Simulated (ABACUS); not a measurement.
Fe:

```
CELL_PARAMETERS angstrom
-1.44300 1.44300 1.44300
1.44300 -1.44300 1.44300
1.44300 1.44300 -1.44300
ATOMIC_POSITIONS crystal
Fe 0.00000 0.00000 0.00000
```

Base run:

| Property | Result |
| --- | --- |
| Program | ABACUS 3.10.1 |
| Functional | WC |
| Potentials or basis | GBRV ultrasoft 1.5 PBEsol |
| Cutoff | 544 eV |
| Density cutoff | 4354 eV |
| Basis | plane waves |
| k mesh | 10 × 10 × 10 |
| Occupations | fermi-dirac, width 0.05 eV |
| Spin | collinear spin, ferromagnetic start |
| Starting moments | [3.0] μB |

Its results: band gap on the k mesh none (metal or under the smearing width); pressure -38.1 GPa; net moment 2.28 μB per cell.

**Question.** The run is repeated on the same cell with these changes: functional from WC to PBEsol; potentials or basis from GBRV ultrasoft 1.5 PBEsol to PseudoDojo NC SR 0.4 PBEsol stringent; cutoff from 544 eV to 1619 eV; density cutoff from 4354 eV to 6476 eV. What comes out?

**Answer.** Band gap on the k mesh none (metal or under the smearing width); pressure -19.4 GPa; net moment 2.20 μB per cell.

Caveats: the pressure on the cell as given is tens of GPa (some runs); the potentials were made for another functional, which shifts forces and pressure (some runs); so large a pressure means that the cell lies far from this level's equilibrium, or that cutoff or potentials fall short (some runs).

Wall times: WC band structure, 4.2 s; PBEsol band structure, 16 s. They ran on 4 MPI ranks of Intel Xeon Platinum 8488C (Sapphire Rapids). The times give a sense of scale, and aren't a controlled comparison. The hosts were shared with other jobs, which can slow a run.
